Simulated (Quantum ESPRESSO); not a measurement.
# TePd under changes of volume

One of the cells (21.171 Å³/atom); the others are scaled copies at fixed shape and fractional positions:

```
CELL_PARAMETERS angstrom
4.15210 0.00000 0.00000
-2.07605 3.59582 0.00000
0.00000 0.00000 5.67190
ATOMIC_POSITIONS crystal
Te 0.66667 0.33333 0.75000
Te 0.33333 0.66667 0.25000
Pd 0.00000 0.00000 0.50000
Pd 0.00000 0.00000 0.00000
```

| Property | Result |
| --- | --- |
| Program | Quantum ESPRESSO 7.5 |
| Functional | r2SCAN |
| Potentials or basis | SG15 PBE 1.2 |
| Cutoff | 952 eV |
| Density cutoff | 3810 eV |
| k mesh | 3 × 3 × 2 |
| Occupations | fermi-dirac, width 0.05 eV |
| Spin | no spin polarisation |

```csv
volume (Å³/atom),energy over the lowest point (meV/atom),pressure (GPa)
19.900,?,?
20.324,29.62,7.6
20.747,13.90,5.0
21.171,4.25,2.8
21.594,0.00,0.7
22.018,0.59,-1.1
22.441,5.53,-2.7
```

What does the run at 19.900 Å³/atom give?

Energy over the lowest point 52.29 meV/atom; pressure 10.5 GPa.

Worked out: A Birch-Murnaghan fit of order 3 (a polynomial in V^(-2/3)) to the other rows has its minimum at 21.75 Å³/atom with B0 = V·E''(V) = 90 GPa and B' = 4.7 at fixed shape and positions, which overstates the stiffness. It gives 52.15 meV/atom at 19.900 Å³/atom, against the run's 52.29, and -dE/dV = 9.9 GPa, against 10.5.

Energies are extrapolated to zero smearing.

Caveats: all runs use coarse meshes; the potentials were made for another functional, which shifts forces and pressure.

Cost: 7 timed runs behind this (r2SCAN single point; inputs of 4 atoms) took 1.9 to 2.2 min of wall time each (median 2 min), on 2 MPI ranks of Arm Neoverse V1. Launch command: `OMP_NUM_THREADS=1 mpirun -n 2 pw.x -in pw.in > pw.out`. The hosts were shared, so the times are rough.
